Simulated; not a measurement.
**HfH2 (I4/mmm), stationary points along a deformation path**

Level of theory: DFT r2SCAN, scalar-relativistic, plane waves, PAW. Settings: plane waves to 500 eV, k-mesh 22×22×22 (Γ-centred), Gaussian smearing 0.15 eV. Spin–orbit coupling is left out, which can shift energies with elements as heavy as these. No spin polarisation. Energies are free energies at this smearing, counted from the undisturbed cell; pressure is positive in compression.

Reference structure (as given, not relaxed at this level; it stands at -2.9 GPa, and it needn't be the usual structure):

```xyz
3
Lattice="-1.7390 1.7390 2.1805 1.7390 -1.7390 2.1805 1.7390 1.7390 -2.1805" Properties=species:S:1:pos:R:3 pbc="T T T"
Hf    0.0000    0.0000    0.0000
H     0.0000    1.7390    1.0902
H     1.7390    0.0000    1.0902
```

At fixed volume and fractional coordinates, lengths along (0.000, 0.000, 1.000) are scaled against those across it; ρ is that ratio over its starting value. V = 8.792 Å³/atom. Δσ is the stress along the axis less the mean stress across it (compression positive).

```
    ρ  ΔE (meV/atom)  Δσ (GPa) space group
0.800           93.3     25.94       I4/mmm
0.850           45.6     17.26       I4/mmm
0.920           10.2      7.52       I4/mmm
0.960            2.0      3.14       I4/mmm
1.000            0.0     -0.39       I4/mmm
1.050            3.7     -3.41       I4/mmm
1.100            9.5     -2.50       I4/mmm
1.200            5.0      3.62       I4/mmm
1.300            1.3     -2.27       I4/mmm
```

Task: How does the stress give the slope of the energy, and where is the energy stationary?

Result: Along the path d ln(length) is 2/3 d ln ρ on the axis and −1/3 d ln ρ across it, so dE/d ln ρ = −(2/3) V Δσ: the energy falls with ρ where Δσ is positive. Δσ vanishes or changes sign between ρ = 0.960 and 1.000, a minimum (near 1.00 by linear interpolation); between ρ = 1.100 and 1.200, a maximum (near 1.14 by linear interpolation); between ρ = 1.200 and 1.300, a minimum (near 1.26 by linear interpolation). Pairs of stationary points between two samples would go unseen, and could change a minimum read from distant neighbours into a maximum.

Task: Integrate that slope from ρ = 1 to 1.200 by the trapezoid rule.

Result: With V/N in Å³ and 1 eV/Å³ = 160.2 GPa the slopes at ρ = 1.000, 1.050, 1.100, 1.200 are 14, 125, 91, -133 meV/atom per unit of ln ρ. The steps add 3.4 + 5.0 + (-1.8) = 6.6 meV/atom, against 5.0 from the energies; the trapezoid rule misses the curvature of the slope within each step.

In a metal these slopes depend on the k mesh and the smearing.

Run times: 9 of the runs behind this (r2SCAN single point; inputs of 3 atoms) took 35 to 48 s of wall time each (median 40 s), on one thread of Arm Neoverse V2. Launch command: `dft run input.yaml --threads 1 --pin off --max-ram 2560MiB --backend cpu --events-out ev --progress --plain --runs-dir out`. The hosts were shared, so the times are rough. The program was a development build.
